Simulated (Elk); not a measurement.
An Elk run on InTe with settings drawn from a wide range, so not all are converged; totals and levels move with the basis, and no second program has checked them. Theory: Elk 11.2.3 with local patches, DFT, LDA (Perdew-Zunger), all-electron APW+lo, Dirac cores, scalar-relativistic bands. Elk's input is in atomic units.

Command: `OMP_NUM_THREADS=1 elk` The run took 14 s on 1 thread of Arm Neoverse N1 (shared host), peak memory 0.06 GiB.

```
tasks
  0
  110
  115

xctype
  2

rgkmax
  5.5

gmaxvr
  12

lmaxapw
  9

lmaxo
  8

lmaxi
  2

nrmtscf
  1

nempty
  8

epspot
  1e-05

epsengy
  1e-05

maxscl
  100

swidth
  0.0005

stype
  1

lradstp
  4

mixtype
  3

hmaxvr
  6

nxlo
  1

tforce
  .false.

sppath
  './'

avec
  0.00000000000 5.78129249177 5.78129249177
  5.78129249177 0.00000000000 5.78129249177
  5.78129249177 5.78129249177 0.00000000000

atoms
  2
  'In.in'
  1
  0.000000000000 0.000000000000 0.000000000000   0.000 0.000 0.000
  'Te.in'
  1
  0.500000000000 0.500000000000 0.500000000000   0.000 0.000 0.000

ngridk
  6 6 6
```

Muffin-tin radii in the species files: Te 2.21, In 2.21 bohr.

The cell comes from COD entry 1539306, which wasn't checked; take it as a given geometry. The listed cell was then made from it by scaling, straining or moving an atom.

Spin–orbit coupling is left out, though it moves levels of the heavy atoms by tenths of an eV or more.

**Question.** What does the run give?

**Answer.** It converged; total energy -12669.1349 Ha, charge error 0.0047 e; sphere charges In1 46.35, Te2 48.68 e; gap none; In1 core levels 1s 27699.3, 2s 4143.2, 2p1/2 3865.7, 2p3/2 3655.1, 3s 781.9, 3p1/2 669.7, 3p3/2 631.7, 3d3/2 432.6, 3d5/2 424.8, 4s 114.9 eV below the Fermi level; 16 SCF iterations.
